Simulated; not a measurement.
## Where the states of LiPd lie

```xyz
2
Lattice="2.7762 0.0000 0.0000 -1.3881 2.4043 0.0000 0.0000 0.0000 4.1062" Properties=species:S:1:pos:R:3 pbc="T T T"
Li    0.0000    0.0000    0.0000
Pd    0.0000    1.6029    2.0531
```

The cell is the one relaxed in the Materials Project (mp-2744), not relaxed further here; entries there can be hypothetical.

Spin polarisation is left out, and whether a magnetic state lies lower isn't shown here.

Computed with DFT, r2SCAN, all-electron LAPW, scalar-relativistic.

Sampling and basis: a Γ-centred 15×15×9 k mesh, Fermi–Dirac smearing of 0.05 eV, basis error target 1 meV/atom, no spin polarisation.

States per eV and cell, averaged over 0.4 eV, from -6.2 to 6.4 eV, with energies (bin centres) from the Fermi level; empty bins are left out. The partial columns, the largest 2 alone, are projections on Löwdin-orthogonalised atomic shells (those that the program's projection atoms carry: the occupied ones and, for some elements, an empty d or f shell; other empty shells have no column), summed over atoms of an element. Weights on diffuse s and p shells depend on that basis and aren't pure angular character.

| E (eV) | total | Pd 4d | Li 2s |
| --- | --- | --- | --- |
| -6.1 | 0.03 | 0.00 | 0.03 |
| -5.7 | 0.18 | 0.03 | 0.11 |
| -5.3 | 0.26 | 0.06 | 0.14 |
| -4.9 | 0.47 | 0.23 | 0.17 |
| -4.5 | 1.83 | 1.45 | 0.27 |
| -4.1 | 2.08 | 1.85 | 0.16 |
| -3.7 | 4.24 | 3.94 | 0.25 |
| -3.3 | 1.58 | 1.37 | 0.17 |
| -2.9 | 3.21 | 2.93 | 0.17 |
| -2.5 | 3.53 | 3.16 | 0.16 |
| -2.1 | 3.10 | 2.82 | 0.12 |
| -1.7 | 3.20 | 3.01 | 0.10 |
| -1.3 | 1.88 | 1.71 | 0.09 |
| -0.9 | 0.75 | 0.61 | 0.08 |
| -0.5 | 0.74 | 0.57 | 0.11 |
| -0.1 | 0.54 | 0.31 | 0.14 |
| 0.3 | 0.47 | 0.17 | 0.18 |
| 0.7 | 0.55 | 0.15 | 0.23 |
| 1.1 | 0.63 | 0.12 | 0.27 |
| 1.5 | 0.68 | 0.10 | 0.25 |
| 1.9 | 0.67 | 0.07 | 0.22 |
| 2.3 | 0.64 | 0.05 | 0.17 |
| 2.7 | 0.58 | 0.04 | 0.11 |
| 3.1 | 0.53 | 0.03 | 0.08 |
| 3.5 | 0.42 | 0.02 | 0.05 |
| 3.9 | 0.46 | 0.02 | 0.07 |
| 4.3 | 0.58 | 0.02 | 0.09 |
| 4.7 | 0.49 | 0.02 | 0.05 |
| 5.1 | 0.31 | 0.01 | 0.01 |
| 5.5 | 0.20 | 0.00 | 0.00 |
| 5.9 | 0.11 | 0.00 | 0.00 |
| 6.3 | 0.11 | 0.00 | 0.01 |

Which of the resolved shells contributes most within 0.3 eV of the Fermi level?

Pd 4d, with 52 % of all states there; Li 2s follows with 29 %.

Where is the centre of the filled Pd 4d states between -14 eV and the top of the filled states?

-2.72 eV from the Fermi level.

Run time: the run behind this (2 atoms in its input) took 47 s on one thread (processor not recorded). Command: `dft run input.yaml --threads 1 --pin off --max-ram 2048MiB --backend cpu --events-out ev --progress --plain --runs-dir out`. The program was a development build.
